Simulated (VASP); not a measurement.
Here is a VASP 6.6.1 calculation.

The input INCAR:

```
PREC = Accurate
ENCUT = 600
EDIFF = 1E-7
ISMEAR = 0
SIGMA = 0.03
LREAL = F
LASPH = T
NELM = 80
ALGO = Normal
ISIF = 3
LWAVE = F
LCHARG = F
GGA = PE
IBRION = 2
NSW = 90
EDIFFG = -0.005
KPAR = 4
```

The input KPOINTS:

```
Automatic mesh
0
Gamma
  6 6 5
```

File POSCAR:

```
SiO2                                    
1.0
    5.0145681526     -0.0000000000     -0.0000000000
   -2.5072840763      4.3427434091      0.0000000000
   -0.0000000000     -0.0000000000      5.5003287884
  Si              O             
     3     6
Direct
     0.5249059628293407    0.0000000000000000    0.3333333332999970
     0.9999999999999999    0.5249059628293404    0.6666666667000030
     0.4750940371706597    0.4750940371706597    0.0000000000000000
     0.1565124021346595    0.4145527879856773    0.8736575673085438
     0.5854472120143236    0.7419596141489826    0.2069909006085410
     0.2580403858510168    0.8434875978653399    0.5403242340085468
     0.4145527879856771    0.1565124021346602    0.1263424326914561
     0.7419596141489820    0.5854472120143225    0.7930090993914591
     0.8434875978653409    0.2580403858510171    0.4596757659914533
```

Potentials or basis: VASP PAW PBE potentials, release 64 (Si, O).

Launch:

```bash
$ cat potpaw_PBE.64/Si/POTCAR potpaw_PBE.64/O/POTCAR > POTCAR
$ mpirun -np 4 vasp_std > vasp.out
```

Predict the space group after relaxing (to 0.05 Å).

P3_121 (No. 152).

Estimate the band gap on the k mesh.

5.70 eV, indirect (least direct gap 6.02 eV).

Predict the relaxed volume.

13.30 Å³/atom.

Predict the relaxed cell.

a = 5.013 Å, b = 5.013 Å, c = 5.501 Å, α = 90.00°, β = 90.00°, γ = 120.00°.

Forces in eV/Å, atoms in the order of the input:
```
Si  -0.002  0.000  0.000
Si   0.001 -0.002  0.000
Si   0.001  0.002  0.000
O    0.003 -0.002 -0.001
O    0.000  0.004 -0.001
O   -0.004 -0.002 -0.001
O   -0.004  0.002  0.001
O    0.003  0.002  0.001
O    0.000 -0.004  0.001
```

Caveat: an odd mesh through Γ misses points on the zone boundary, where band edges often lie. A hybrid or GW would open this gap; PBE tends to underestimate it.

The PBE cell relaxation behind this (9 atoms in its input) took 36 s of wall time on 4 MPI ranks of Intel Xeon 6975P-C (Granite Rapids). The host was shared, so the time is rough.
